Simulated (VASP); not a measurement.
RuN, 2 atoms in the cell. It takes space group F-43m (No. 216, cubic). Conventional cell: a = 4.564 Å, b = 4.564 Å, c = 4.564 Å, α = 90.00°, β = 90.00°, γ = 90.00°. Around Ru (site symmetry -43m) lie 4 N at 1.98 Å. Around N (site symmetry -43m) lie 4 Ru at 1.98 Å. The cell comes from a database or a generator and needn't be the stable form of this composition.

```yaml
Program: VASP 6.6.1
Task: single point
Functional: PBEsol
Potentials_or_basis: VASP PAW PBE potentials, release 64 (Ru_pv, N)
Cutoff: 520 eV
k_mesh: 8 × 8 × 8
Occupations: gaussian, width 0.1 eV
Spin: no spin polarisation
Dipole_correction: no
Further_INCAR_settings: ALGO = Normal; EDIFF = 1e-07; NBANDS = 16
```

Potentials or basis: VASP PAW PBE potentials, release 64 (Ru_pv, N).

Command:

```bash
$ cat potpaw_PBE.64/Ru_pv/POTCAR potpaw_PBE.64/N/POTCAR > POTCAR
$ mpirun -np 1 vasp_std > vasp.out
```

Hardware: 1 thread of Intel(R) Xeon(R) 6975P-C (Granite Rapids), with other jobs on the host.

Problem. How long does it take, and how much memory?

Solution. Wall time 3.8 s on 1 thread of Intel(R) Xeon(R) 6975P-C (Granite Rapids), on a shared host, peak memory 0.14 GiB. Counts: scf iterations 13, k points 29.
